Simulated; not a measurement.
# HfTaCN under changes of volume

One of the cells (11.570 Å³/atom); the others are scaled copies at fixed shape and fractional positions:

```
CELL_PARAMETERS angstrom
1.59696 0.92200 5.23866
-1.59696 0.92200 5.23866
0.00000 -1.84401 5.23866
ATOMIC_POSITIONS crystal
Ta 0.25366 0.25366 0.25366
Hf 0.74708 0.74708 0.74708
N 0.50174 0.50174 0.50174
C 0.99753 0.99753 0.99753
```

The cell comes from a database or a generator and needn't be the stable form of this composition.

| Quantity | Value |
| --- | --- |
| Program | unnamed code |
| Functional | LDA |
| Potentials or basis | all-electron LAPW, scalar-relativistic |
| Cutoff | 309 eV (chosen from the basis error) |
| Basis error allowed | 0.002 eV/atom |
| k mesh | 10 × 10 × 10 |
| Occupations | fermi-dirac, width 0.05 eV |
| Spin | no spin polarisation |

| volume (Å³/atom) | energy over the lowest point (meV/atom) | pressure (GPa) | largest force (eV/Å) |
| --- | --- | --- | --- |
| 10.876 | 1.46 | 4.5 | 0.471 |
| 11.107 | 0.00 | -2.3 | 0.353 |
| 11.339 | ? | ? | ? |
| 11.570 | 24.23 | -14.0 | 0.139 |
| 11.802 | 48.08 | -18.9 | 0.117 |
| 12.033 | 78.69 | -23.3 | 0.112 |
| 12.264 | 115.35 | -27.3 | 0.135 |

Task: What does the run at 11.339 Å³/atom give?

Result: Energy over the lowest point 7.91 meV/atom; pressure -8.5 GPa; largest force 0.243 eV/Å.

Worked out: A Birch-Murnaghan fit of order 3 (a polynomial in V^(-2/3)) to the other rows has its minimum at 11.02 Å³/atom with B0 = V·E''(V) = 320 GPa and B' = 4.1 at fixed shape and positions, which overstates the stiffness. It gives 7.93 meV/atom at 11.339 Å³/atom, against the run's 7.91, and -dE/dV = -8.5 GPa, against -8.5.

Energies are extrapolated to zero smearing.

Cost: 7 timed runs behind this (LDA single point; inputs of 4 atoms) took 2.4 to 2.5 min of wall time each (median 2.5 min), on 2 threads of Arm Neoverse V1. Launch command: `dft run input.yaml --threads 2 --pin off --max-ram 8192MiB --backend cpu --events-out ev --progress --plain --runs-dir out`. The hosts were shared, and the program was a development build.
